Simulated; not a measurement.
Set up this calculation, as the native input.

```yaml
Task: single point
Functional: PBE
Potentials_or_basis: built-in PAW
Cutoff: "420 eV (not typed: the program's choice for these potentials)"
k_mesh: 10 × 10 × 7
Occupations: fermi-dirac, width 0.05 eV
Spin: collinear spin, ferromagnetic start
Starting_moments: "[0.6, 4.0] μB"
```

The system is MnIr.

```
CELL_PARAMETERS angstrom
2.72590 0.00000 0.00000
0.00000 2.72590 0.00000
0.00000 0.00000 3.64300
ATOMIC_POSITIONS crystal
Ir 0.00000 0.00000 0.00000
Mn 0.50000 0.50000 0.50000
```

The input as run:

input.yaml

```yaml
crystal:
  lattice:
    - [2.7258966415, 0.0, 0.0]
    - [0.0, 2.7258966415, 0.0]
    - [0.0, 0.0, 3.643]
  atoms:
    - { symbol: Ir, position: [0.0, 0.0, 0.0], spin: 0.6 }
    - { symbol: Mn, position: [0.5, 0.5, 0.5], spin: 4.0 }
hamiltonian:
  xc: pbe
  pseudopotentials: { kind: paw }
magnetization:
  spin_polarized: true
kpoints:
  mp_grid: { grid: [10, 10, 7] }
scf:
  occupations: { method: fermi_dirac, width: 0.05 }
output:
  forces: true
  stress: true
  eigenvalues: true
```

Potentials or basis: built-in PAW.

Command:

```console
$ dft run input.yaml --threads 2 --pin off --max-ram 5632MiB --backend cpu --events-out ev --progress --plain --runs-dir out
```

Results of the run:

```yaml
Pressure: -10.3 GPa
Band_gap_on_the_k_mesh: none (metal or under the smearing width)
Net_moment: 1.59 μB per cell
Absolute_moment: 1.98 μB per cell
Site_moments: Ir -0.13; Mn +1.73 μB
```

Caveat: the starting moments weren't kept.

Wall time 4.3 s on 2 threads of Arm Neoverse V2, on a shared host, peak memory 0.38 GiB.
